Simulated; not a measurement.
# LaAs: the cell at several levels of theory

An exercise on one series of results from a longer session: the logs are not shown, and one member is left open.

Code: an electronic-structure code. PAW datasets, plane waves, zero pressure. No spin polarisation and no zero-point or thermal motion.

## The system as given

Space group Fm-3m (No. 225), cubic; conventional cell a = 6.151 Å, 29.09 Å³ an atom. Near La stand 6 As at 3.08 Å; near As stand 6 La at 3.08 Å.

Structure file:

```cif
data_structure
_symmetry_space_group_name_H-M 'Fm-3m'
_symmetry_Int_Tables_number 225
_cell_length_a 6.1510
_cell_length_b 6.1510
_cell_length_c 6.1510
_cell_angle_alpha 90.000
_cell_angle_beta 90.000
_cell_angle_gamma 90.000
_cell_volume 232.72
loop_
_atom_site_label
_atom_site_type_symbol
_atom_site_symmetry_multiplicity
_atom_site_Wyckoff_symbol
_atom_site_fract_x
_atom_site_fract_y
_atom_site_fract_z
_atom_site_occupancy
La1 La 4 b 0.50000 0.00000 0.00000 1
As1 As 4 a 0.00000 0.00000 0.00000 1
```

Set-up of the first run:

input.yaml reads:

```yaml
crystal:
  lattice:
    - [0.0, 3.0755, 3.0755]
    - [3.0755, 0.0, 3.0755]
    - [3.0755, 3.0755, 0.0]
  atoms:
    - { symbol: La, position: [0.5, 0.5, 0.5] }
    - { symbol: As, position: [0.0, 0.0, 0.0] }
kpoints:
  mp_grid: { grid: [6, 6, 6] }
hamiltonian:
  xc: pbe
scf:
  occupations: { method: fermi_dirac, width: 0.02 }
relax:
  f_tol: 0.005
  cell: {}
output:
  write_density: true
  write_potential: true
  elf: true
  volumetric_format: npy
```

Run with:

```
$ dft run input.yaml --threads 2 --pin off --max-ram 2211MiB --backend cpu --events-out ev --progress --plain --runs-dir out
```

Among the steps run: Relaxing with PBE; Relaxation with r2SCAN; PBEsol: cell and atoms; Relaxation with LDA; HSE06: cell and atoms.

One of the session's tables, all rows but one given; the rest of the session is left out.

```
 level  a (Å)  volume (Å³/atom)
   PBE      ?                 ?
r2SCAN  6.204            29.850
PBEsol  6.114            28.567
   LDA  6.068            27.928
 HSE06  6.186            29.588
```

Estimate the missing values for PBE.

As computed: a (Å): 6.197; volume (Å³/atom): 29.749. In the column «a (Å)» it lies between HSE06 (6.186) and r2SCAN (6.204).

In words: From the start to the first minimum the volume moved by +2.3 %. The volume runs from LDA (least) to r2SCAN (most), a spread of 6.9 %, or 2.2 % in length if all axes shared it alike. LDA's volume lies 6.1 % below PBE's. The meshes differ: PBE 6×6×6, r2SCAN 6×6×6, PBEsol 6×6×6, LDA 6×6×6, HSE06 4×4×4.

Caveats from the session: Warnings in the runs' records: filled band counts differ across k points.

Wall-clock times with 2 atoms in the input: PBE relaxation, 3.1 s; LDA relaxation, 3.5 s; PBEsol relaxation, 3.9 s; r2SCAN relaxation, 7 s; HSE06 relaxation, 71 s. They ran on 2 threads (processor not recorded). The times give a sense of scale, and aren't a controlled comparison. The program was a development build.
